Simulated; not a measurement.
A relaxation computed with an electronic-structure code, from input to last step.

```yaml
crystal:
  lattice:
    - [3.9387131587, 0.0, 0.0]
    - [0.0, 2.8402931822, 2.8508542028]
    - [0.0, -2.8402931822, 2.8508542028]
  atoms:
    - { symbol: Rb, position: [0.0, -0.0057401197, -0.0057401197] }
    - { symbol: Nb, position: [0.5, 0.5124665883, 0.5124665883] }
    - { symbol: O, position: [0.0, 0.4770928892, 0.4770928892] }
    - { symbol: O, position: [0.5, 0.4820722804, 0.9729083619] }
    - { symbol: O, position: [0.5, 0.9729083619, 0.4820722804] }
basis:
  ecutwfc: 420
kpoints:
  mp_grid: { grid: [6, 6, 6] }
hamiltonian:
  xc: pbe
scf:
  occupations: { method: gaussian, width: 0.02 }
output:
  forces: true
  stress: true
  eigenvalues: true
relax:
  adjacent_minimum: "off"
  f_tol: 0.01
  max_steps: 30
  cell: { stress_tol: 0.1, fix: [volume] }
```

```bash
dft run input.yaml --threads 1 --pin off --max-ram 2560MiB --backend cpu --events-out ev --progress --plain --runs-dir out
```

These are results of DFT PBE, scalar-relativistic, plane waves, PAW, not measurements.

The volume is held at 0.88 times that of the relaxed cell.

Of 8 frames 7 are shown, positions in Å and forces in eV/Å; the SCF threshold varies from step to step. Steps run on the plane waves of an earlier cell, with a Pulay correction in the pressure. The basis is chosen afresh for the last frame, the zero of the energies, and at times for earlier ones too; energy and pressure step there, also at an unchanged geometry.

```xyz
5
Lattice="3.9387 0.0000 0.0000 0.0000 2.8403 2.8509 0.0000 -2.8403 2.8509" Properties=species:S:1:pos:R:3:forces:R:3 pbc="T T T" step=1 free_energy_over_end_meV_per_atom=2.81 pressure_GPa=14.73
Rb    0.0000    0.0000   -0.0327    0.0000    0.0000   -0.0133
Nb    1.9694    0.0000    2.9219    0.0000    0.0000   -0.4346
O     0.0000    0.0000    2.7202    0.0000    0.0000   -0.0922
O     1.9694   -1.3941    4.1479    0.0000   -0.3497    0.2701
O     1.9694    1.3941    4.1479    0.0000    0.3497    0.2701
5
Lattice="3.9443 0.0000 0.0000 0.0000 2.8371 2.8500 0.0000 -2.8371 2.8500" Properties=species:S:1:pos:R:3:forces:R:3 pbc="T T T" step=2 free_energy_over_end_meV_per_atom=1.57 pressure_GPa=13.90
Rb    0.0000    0.0000   -0.0438    0.0000    0.0000    0.0650
Nb    1.9722    0.0000    2.9269    0.0000    0.0000   -0.3992
O     0.0000    0.0000    2.7122    0.0000    0.0000    0.0412
O     1.9722   -1.4059    4.1530    0.0000   -0.1131    0.1465
O     1.9722    1.4059    4.1530    0.0000    0.1131    0.1465
5
Lattice="3.9481 0.0000 0.0000 0.0000 2.8357 2.8487 0.0000 -2.8357 2.8487" Properties=species:S:1:pos:R:3:forces:R:3 pbc="T T T" step=3 free_energy_over_end_meV_per_atom=1.04 pressure_GPa=13.46
Rb    0.0000    0.0000   -0.0290    0.0000    0.0000   -0.0749
Nb    1.9741    0.0000    2.9164    0.0000    0.0000   -0.2292
O     0.0000    0.0000    2.7058    0.0000    0.0000    0.1109
O     1.9741   -1.4086    4.1508    0.0000   -0.0110    0.0966
O     1.9741    1.4086    4.1508    0.0000    0.0110    0.0966
5
Lattice="3.9510 0.0000 0.0000 0.0000 2.8372 2.8451 0.0000 -2.8372 2.8451" Properties=species:S:1:pos:R:3:forces:R:3 pbc="T T T" step=4 free_energy_over_end_meV_per_atom=0.59 pressure_GPa=13.24
Rb    0.0000    0.0000   -0.0325    0.0000    0.0000   -0.0576
Nb    1.9755    0.0000    2.9069    0.0000    0.0000   -0.1577
O     0.0000    0.0000    2.7064    0.0000    0.0000    0.0930
O     1.9755   -1.4089    4.1482    0.0000    0.0029    0.0611
O     1.9755    1.4089    4.1482    0.0000   -0.0029    0.0611
5
Lattice="3.9636 0.0000 0.0000 0.0000 2.8318 2.8414 0.0000 -2.8318 2.8414" Properties=species:S:1:pos:R:3:forces:R:3 pbc="T T T" step=5 free_energy_over_end_meV_per_atom=0.03 pressure_GPa=12.78
Rb    0.0000    0.0000   -0.0432    0.0000    0.0000   -0.0005
Nb    1.9818    0.0000    2.8868    0.0000    0.0000   -0.0210
O     0.0000    0.0000    2.7178    0.0000    0.0000    0.0180
O     1.9818   -1.4050    4.1490    0.0000   -0.0130    0.0017
O     1.9818    1.4050    4.1490    0.0000    0.0130    0.0017
5
Lattice="3.9617 0.0000 0.0000 0.0000 2.8350 2.8396 0.0000 -2.8350 2.8396" Properties=species:S:1:pos:R:3:forces:R:3 pbc="T T T" step=6 free_energy_over_end_meV_per_atom=0.01 pressure_GPa=12.73
Rb    0.0000    0.0000   -0.0439    0.0000    0.0000    0.0033
Nb    1.9808    0.0000    2.8833    0.0000    0.0000    0.0049
O     0.0000    0.0000    2.7197    0.0000    0.0000   -0.0052
O     1.9808   -1.4074    4.1458    0.0000    0.0009   -0.0015
O     1.9808    1.4074    4.1458    0.0000   -0.0009   -0.0015
5
Lattice="3.9630 0.0000 0.0000 0.0000 2.8338 2.8399 0.0000 -2.8338 2.8399" Properties=species:S:1:pos:R:3:forces:R:3 pbc="T T T" step=8 free_energy_over_end_meV_per_atom=0.00 pressure_GPa=12.73
Rb    0.0000    0.0000   -0.0437    0.0000    0.0000    0.0008
Nb    1.9815    0.0000    2.8835    0.0000    0.0000    0.0013
O     0.0000    0.0000    2.7196    0.0000    0.0000    0.0000
O     1.9815   -1.4069    4.1463    0.0000   -0.0004   -0.0011
O     1.9815    1.4069    4.1463    0.0000    0.0004   -0.0011
```

It took 68 s on 1 thread of Intel(R) Xeon(R) Platinum 8488C (Sapphire Rapids) (shared host), peak memory 0.46 GiB.